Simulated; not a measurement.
## Ge: an alloy series on one sublattice

Ge, Fd-3m, a = 5.675 Å. The program: PBEsol, PAW, 420 eV, Γ-centred 10×10×10 mesh on 6 atoms, Gaussian smearing 0.10 eV; no spin polarisation. Sn replaces Ge on a share x of its sites in ordered cells of 6 atoms, relaxed within their symmetry; both ends keep this structure, and each row is the lowest of the orders tried at that x (1 to 2). The mixing energy is per mixed site over the two ends.

| x | mixing energy (meV/site) | V (Å³/atom) |
| --- | --- | --- |
| 0.000 | 0.0 | 22.844 |
| 0.167 | 25.0 | 24.663 |
| 0.333 | ? | ? |
| 0.500 | 30.0 | 28.650 |
| 0.833 | 20.4 | 32.735 |
| 1.000 | 0.0 | 34.978 |

Question: Fit the regular-solution form ΔH = Ω x(1 − x), and V = the straight line between the end volumes + b x(1 − x), to the other rows and predict the missing row.

Answer: With w = x(1 − x): x = 0.167, w = 0.1391, ΔH/w = 180, excess volume -0.207; x = 0.500, w = 0.2500, ΔH/w = 120, excess volume -0.261; x = 0.833, w = 0.1391, ΔH/w = 147, excess volume -0.217. Least squares through zero (Σ w·y / Σ w²) gives Ω = 136.5 meV and b = -1.228 Å³. ΔH/w isn't constant, so Ω is only an average. At face value a random solution would unmix below Ω/2k_B = 790 K. The orders tried at one x differ by up to 18 meV/site, and taking the lowest tends to put Ω under a random alloy's. At x = 0.333, w = 0.2221: ΔH = 30.3 meV/site and V = 26.612 Å³/atom (computed 26.560). The run gave 33.8 meV/site, so the fit is 3.5 meV/site too low, within the rms miss on the fitted rows (4.3 meV/site): the form describes this series only roughly.

The computed energies at x = 0.167 and 0.833 differ by 4.6 meV/site, though both cells hold the same order with the two species exchanged: a skew, which a form symmetric in x can't hold.

Cost: 8 runs of about 24 core-minutes in all, on AMD EPYC 9R45 (Zen 5) (shared hosts).